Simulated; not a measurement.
## Lattice dynamics at Γ of TaNO (C2/m)

Perturbation theory with PBEsol on the PBEsol cell, ground state and force constants on a 6×6×4 mesh. Calculated for a static, non-magnetic cell.

It is monoclinic, C2/m (No. 12); conventional cell a = 13.043 Å, b = 3.860 Å, c = 6.693 Å, β = 107.6°, 13.38 Å³ an atom. Ta has 3 O at 1.92–1.97 Å and 3 N at 1.96–2.19 Å; Ta has 2 O at 1.91–2.32 Å and 4 N at 1.91–2.19 Å; N has 4 Ta at 2.04–2.19 Å; N has 3 Ta at 1.91–2.19 Å; O has 2 Ta at 1.91–1.92 Å; O has 3 Ta at 1.97–2.32 Å.

```yaml
crystal:
  lattice:
    - [6.52169, -1.93017, 0.00329]
    - [6.52169, 1.93017, 0.00329]
    - [-2.03226, 0.00000, 6.37681]
  atoms:
    - { symbol: Ta, position: [0.60250, 0.60250, 0.20544] }
    - { symbol: Ta, position: [0.39750, 0.39750, 0.79456] }
    - { symbol: Ta, position: [0.31045, 0.31045, 0.19470] }
    - { symbol: Ta, position: [0.68955, 0.68955, 0.80530] }
    - { symbol: N, position: [0.75886, 0.75886, 0.14743] }
    - { symbol: N, position: [0.24114, 0.24114, 0.85257] }
    - { symbol: N, position: [0.44572, 0.44572, 0.13771] }
    - { symbol: N, position: [0.55428, 0.55428, 0.86229] }
    - { symbol: O, position: [0.64116, 0.64116, 0.50598] }
    - { symbol: O, position: [0.35884, 0.35884, 0.49402] }
    - { symbol: O, position: [0.86495, 0.86495, 0.79072] }
    - { symbol: O, position: [0.13505, 0.13505, 0.20928] }
```

Optical modes without the longitudinal term:
```json
{"ω (cm⁻¹)": "68", "degeneracy": "1", "IR intensity, summed over the level ((D/Å)²/amu)": "0.00"}
{"ω (cm⁻¹)": "89", "degeneracy": "1", "IR intensity, summed over the level ((D/Å)²/amu)": "0.00"}
{"ω (cm⁻¹)": "98", "degeneracy": "1", "IR intensity, summed over the level ((D/Å)²/amu)": "2.77"}
{"ω (cm⁻¹)": "106", "degeneracy": "1", "IR intensity, summed over the level ((D/Å)²/amu)": "0.00"}
{"ω (cm⁻¹)": "114", "degeneracy": "1", "IR intensity, summed over the level ((D/Å)²/amu)": "0.00"}
{"ω (cm⁻¹)": "160", "degeneracy": "1", "IR intensity, summed over the level ((D/Å)²/amu)": "0.00"}
{"ω (cm⁻¹)": "175", "degeneracy": "1", "IR intensity, summed over the level ((D/Å)²/amu)": "15.51"}
{"ω (cm⁻¹)": "215", "degeneracy": "1", "IR intensity, summed over the level ((D/Å)²/amu)": "0.00"}
{"ω (cm⁻¹)": "215", "degeneracy": "1", "IR intensity, summed over the level ((D/Å)²/amu)": "39.38"}
{"ω (cm⁻¹)": "215", "degeneracy": "1", "IR intensity, summed over the level ((D/Å)²/amu)": "19.33"}
{"ω (cm⁻¹)": "226", "degeneracy": "1", "IR intensity, summed over the level ((D/Å)²/amu)": "0.00"}
{"ω (cm⁻¹)": "235", "degeneracy": "1", "IR intensity, summed over the level ((D/Å)²/amu)": "73.05"}
{"ω (cm⁻¹)": "244", "degeneracy": "1", "IR intensity, summed over the level ((D/Å)²/amu)": "0.00"}
{"ω (cm⁻¹)": "249", "degeneracy": "1", "IR intensity, summed over the level ((D/Å)²/amu)": "12.61"}
{"ω (cm⁻¹)": "256", "degeneracy": "1", "IR intensity, summed over the level ((D/Å)²/amu)": "0.00"}
{"ω (cm⁻¹)": "279", "degeneracy": "1", "IR intensity, summed over the level ((D/Å)²/amu)": "59.04"}
{"ω (cm⁻¹)": "288", "degeneracy": "1", "IR intensity, summed over the level ((D/Å)²/amu)": "9.14"}
{"ω (cm⁻¹)": "300", "degeneracy": "1", "IR intensity, summed over the level ((D/Å)²/amu)": "0.00"}
{"ω (cm⁻¹)": "327", "degeneracy": "1", "IR intensity, summed over the level ((D/Å)²/amu)": "0.00"}
{"ω (cm⁻¹)": "378", "degeneracy": "1", "IR intensity, summed over the level ((D/Å)²/amu)": "91.71"}
{"ω (cm⁻¹)": "432", "degeneracy": "1", "IR intensity, summed over the level ((D/Å)²/amu)": "18.76"}
{"ω (cm⁻¹)": "480", "degeneracy": "1", "IR intensity, summed over the level ((D/Å)²/amu)": "0.00"}
{"ω (cm⁻¹)": "501", "degeneracy": "1", "IR intensity, summed over the level ((D/Å)²/amu)": "199.85"}
{"ω (cm⁻¹)": "524", "degeneracy": "1", "IR intensity, summed over the level ((D/Å)²/amu)": "0.00"}
{"ω (cm⁻¹)": "528", "degeneracy": "1", "IR intensity, summed over the level ((D/Å)²/amu)": "68.22"}
{"ω (cm⁻¹)": "544", "degeneracy": "1", "IR intensity, summed over the level ((D/Å)²/amu)": "0.00"}
{"ω (cm⁻¹)": "565", "degeneracy": "1", "IR intensity, summed over the level ((D/Å)²/amu)": "0.00"}
{"ω (cm⁻¹)": "646", "degeneracy": "1", "IR intensity, summed over the level ((D/Å)²/amu)": "1.28"}
{"ω (cm⁻¹)": "704", "degeneracy": "1", "IR intensity, summed over the level ((D/Å)²/amu)": "0.00"}
{"ω (cm⁻¹)": "724", "degeneracy": "1", "IR intensity, summed over the level ((D/Å)²/amu)": "0.00"}
{"ω (cm⁻¹)": "805", "degeneracy": "1", "IR intensity, summed over the level ((D/Å)²/amu)": "84.66"}
{"ω (cm⁻¹)": "881", "degeneracy": "1", "IR intensity, summed over the level ((D/Å)²/amu)": "108.31"}
{"ω (cm⁻¹)": "948", "degeneracy": "1", "IR intensity, summed over the level ((D/Å)²/amu)": "0.00"}
```

All optical modes at Γ are real, from 68 to 948 cm⁻¹ without the longitudinal term; this says nothing of other wave vectors. With the long-range field the highest mode reaches 1015 cm⁻¹. The program warns that the force constants, and all that is formed from them, aren't settled on this k mesh. Of the real levels 15 are infrared active, the strongest at 501 cm⁻¹.

The electronic dielectric tensor ε∞ is a tensor with principal values 6.93, 7.29, 8.27. With the ions relaxed, ε⁰ is a tensor with principal values 33.3, 34.5, 41.2. Born charges, averaged over directions: Ta +7.09 to +7.55, N -3.97 to -3.83, O -3.49 to -3.34 e. The program notes that the ground state's band table doesn't vouch for all the bands that the response reads.

For comparison, on the r2SCAN cell the mean ε∞ is 6.72 with r2SCAN (ground state on 6×6×4; least gap 2.64 eV in its run on 8×8×4 and the special points).

No spin-orbit coupling is included; it can move band edges with weight on the heavy atoms by tenths of an eV.

Time and hardware: 7 timed runs behind this took 16 s to 2.4 min of wall time each (median 22 s), on one NVIDIA H100 GPU, with 2 threads of AMD EPYC 7R13 (Zen 3). Of these: PBE relaxation (12 atoms), 16 s; r2SCAN single point (12 atoms), 17 s; PBE band structure (12 atoms), 18 s; PBEsol relaxation (12 atoms), 22 s; r2SCAN relaxation (12 atoms), 31 s; PBEsol phonon run, 95 s. This isn't a like-for-like benchmark. The hosts were shared, and the program was a development build.
